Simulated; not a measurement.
Crystal: InBi.

```
Bi In
1.0
     4.95890    0.00000    0.00000
     0.00000    4.95890    0.00000
     0.00000    0.00000    4.83960
Bi In
2 2
Direct
  0.50000 0.00000 0.60820
  0.00000 0.50000 0.39180
  0.50000 0.50000 0.00000
  0.00000 0.00000 0.00000
```

Base run:

* Program: an electronic-structure code
* Functional: LDA
* Potentials or basis: built-in PAW
* Cutoff: 420 eV
* Density cutoff: 1680 eV
* k mesh: 6 × 6 × 6
* Occupations: fermi-dirac, width 0.05 eV
* Spin: no spin polarisation

Its results: band gap on the k mesh none (metal or under the smearing width); pressure -2.3 GPa; largest force 0.107 eV/Å.

Question: After a change of settings the same cell gave: band gap on the k mesh none (metal or under the smearing width); pressure -1.4 GPa; largest force 0.116 eV/Å. Which change was it?
A. functional from LDA to BLYP
B. functional from LDA to r2SCAN; cutoff from 420 eV to 500 eV; density cutoff from 1680 eV to 2000 eV
C. spin from no spin polarisation to spin-orbit coupling, no magnetisation; potential files from those of the base run to others of the same set
D. functional from LDA to r2SCAN; cutoff from 420 eV to 500 eV; density cutoff from 1680 eV to 2000 eV; spin from no spin polarisation to spin-orbit coupling, no magnetisation; potential files from those of the base run to others of the same set

Answer: C.

Caveats: the PAW data sets come from PBE, with cores solved anew for the run's functional, which leaves a small shift of forces and pressure; spin-orbit coupling is left out, which moves the levels of the heavy elements (some runs).

Not every run made on this cell is shown here.

Time and hardware: 11 timed runs behind this (inputs of 4 atoms) needed 3.3 s to 5.5 min of wall time each (median 1.9 min), on 2 threads of various AMD EPYC, Arm Neoverse and Intel Xeon processors. Among them: LDA band structure, 3.3 s; BLYP band structure, 13 s; LDA band structure with spin-orbit coupling (2 runs), 40 s to 3.1 min each; r2SCAN band structure with spin-orbit coupling, 5.5 min. The times give a sense of scale, and aren't a controlled comparison. The hosts were shared, and the program was a development build.
